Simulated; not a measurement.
# Relativity along a family in space group Fm-3m

All-electron LAPW with PBE. Each compound is solved scalar-relativistically and non-relativistic at one fixed cell (conventional cell and sites; prototypes and MP cells are computed structures that needn't be known phases). Gaps are the smallest over the k mesh and a high-symmetry path, and those under 0.4 eV may close elsewhere:

ScS: a = 5.17 Å, b = 5.17 Å, c = 5.17 Å; Sc 4b (0.500 0.000 0.000), S 4a (0.000 0.000 0.000); 10×10×10 mesh, smearing 0.02 eV, COD 1539525, reported
GeS: a = 5.44 Å, b = 5.44 Å, c = 5.44 Å; Ge 4a (0.000 0.000 0.000), S 4b (0.500 0.000 0.000); 14×14×14 mesh, smearing 0.05 eV, rocksalt type, relaxed by us
YS: a = 5.49 Å, b = 5.49 Å, c = 5.49 Å; Y 4b (0.500 0.000 0.000), S 4a (0.000 0.000 0.000); 8×8×8 mesh, smearing 0.01 eV, COD 1539528, reported
ZrS: a = 5.25 Å, b = 5.25 Å, c = 5.25 Å; Zr 4a (0.000 0.000 0.000), S 4b (0.500 0.000 0.000); 11×11×11 mesh, smearing 0.05 eV, MP-relaxed cell mp-1925
BaS: a = 6.39 Å, b = 6.39 Å, c = 6.39 Å; Ba 4a (0.000 0.000 0.000), S 4b (0.500 0.000 0.000); 8×8×8 mesh, smearing 0.02 eV, COD 9008600, reported
ThS: a = 5.68 Å, b = 5.68 Å, c = 5.68 Å; Th 4a (0.000 0.000 0.000), S 4b (0.500 0.000 0.000); 7×7×7 mesh, smearing 0.03 eV, COD 9008744, reported

| compound | largest Z | P scalar (GPa) | P non-relativistic less P scalar (GPa) | gap scalar (eV) | gap non-relativistic (eV) |
| --- | --- | --- | --- | --- | --- |
| ScS | 21 | 3.1 | +0.23 | none | none |
| GeS | 32 | 0.0 | +0.04 | 0.11 | ? |
| YS | 39 | 2.4 | +0.51 | none | none |
| ZrS | 40 | -1.3 | +0.96 | none | none |
| BaS | 56 | 0.8 | +0.28 | 2.21 | ? |
| ThS | 90 | 2.1 | ? | none | none |

Q: What belongs in the row "ThS", column "P non-relativistic less P scalar (GPa)"?

A: +9.72.

Q: Give the missing entry: row "BaS", column "gap non-relativistic (eV)".

A: 2.06.

Q: What belongs in the row "GeS", column "gap non-relativistic (eV)"?

A: 0.29.

Run times: 12 timed runs behind this (inputs of 2 atoms) needed 4.5 to 19 s of wall time each (median 11 s), on one thread of Arm Neoverse V1 or Intel Xeon Platinum 8488C (Sapphire Rapids), where recorded. Some hosts were shared, and the program was a development build.
